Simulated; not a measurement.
Crystal: SiC (Moissanite 3C).

```xyz
2
Lattice="0.0000 2.1790 2.1790 2.1790 0.0000 2.1790 2.1790 2.1790 0.0000" Properties=species:S:1:pos:R:3 pbc="T T T"
Si    0.0000    0.0000    0.0000
C     3.2685    3.2685    3.2685
```

| Property | Result |
| --- | --- |
| Program | unnamed code |
| Task | relaxation of cell and atoms |
| Functional | RPBE |
| Potentials or basis | built-in PAW |
| Cutoff | 420 eV (not typed: the program's choice for these potentials) |
| k mesh | 10 × 10 × 10 |
| Occupations | fermi-dirac, width 0.05 eV |
| Spin | no spin polarisation |

At the start: volume 10.35 Å³/atom.

**Question.** Where does the relaxation end?

**Answer.** It ends after 7 steps and the volume is 10.66 Å³/atom (+3.0 %); space group F-43m (No. 216, to 0.05 Å).

The path:
| step | energy change (eV) | largest force (eV/Å) | volume (Å³) |
| --- | --- | --- | --- |
| 1 | 0.0000 | 0.0000 | 20.69 |
| 2 | -0.0091 | 0.0000 | 21.02 |
| 3 | -0.0115 | 0.0000 | 21.30 |
| 4 | -0.0115 | 0.0000 | 21.31 |
| 5 | -0.0125 | 0.0000 | 21.31 |
| 6 | -0.0125 | 0.0000 | 21.32 |
| 7 | -0.0125 | 0.0000 | 21.32 |

Final structure:
```yaml
crystal:
  lattice:
    - [0.00000, 2.20089, 2.20089]
    - [2.20089, 0.00000, 2.20089]
    - [2.20089, 2.20089, 0.00000]
  atoms:
    - { symbol: Si, position: [0.00000, 0.00000, 0.00000] }
    - { symbol: C, position: [0.75000, 0.75000, 0.75000] }
```

Caveat: the plane-wave basis is chosen anew once the cell has moved, so the energies of steps on either side of that aren't comparable; the PAW data sets come from PBE, with cores solved anew for the run's functional, which leaves a small shift of forces and pressure.

The RPBE cell relaxation behind this (2 atoms in its input) took 6.7 s of wall time on 2 threads of Intel Xeon at 2.7 GHz, with a peak memory of 0.32 GiB. Command: `dft run input.yaml --threads 2 --pin off --max-ram 5632MiB --backend cpu --events-out ev --progress --plain --runs-dir out`. The host was shared with other jobs. The program was a development build.
